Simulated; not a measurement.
KNiF3, 5 atoms in the cell. The structure is cubic, space group Pm-3m (No. 221). Conventional cell: a = 4.000 Å, b = 4.000 Å, c = 4.000 Å, α = 90.00°, β = 90.00°, γ = 90.00°. Ni (site symmetry m-3m) has 6 F at 2.00 Å as nearest neighbours. Around K (site symmetry m-3m) lie 12 F at 2.83 Å. F (site symmetry 4/mmm) is surrounded by 2 Ni at 2.00 Å. 

| Property | Result |
| --- | --- |
| Program | unnamed code |
| Task | band structure |
| Functional | PBEsol |
| Potentials or basis | built-in PAW |
| Cutoff | 420 eV (not typed: the program's choice for these potentials) |
| k mesh | 7 × 7 × 7 |
| Occupations | fermi-dirac, width 0.05 eV |
| Spin | collinear spin, ferromagnetic start |
| Starting moments | [1.0, 0.0, 0.0, 0.0, 0.0] μB |
| Path | [["G", "X", "M", "G", "R", "X"], ["M", "R"]] |
| Points for each segment of the path | 14 |

Potentials or basis: built-in PAW.

The run is started by

```sh
$ dft run input.yaml --threads 2 --pin off --max-ram 5632MiB --backend cpu --events-out ev --progress --plain --runs-dir out
```

Hardware: 2 threads of Intel(R) Xeon(R) Processor @ 2.70GHz, with other jobs on the host.

Estimate the wall time of this run.

Wall time 21 s on 2 threads of Intel(R) Xeon(R) Processor @ 2.70GHz, on a shared host, peak memory 0.54 GiB. Counts: scf iterations 21, plane waves 1237, k points 20, bands 36.
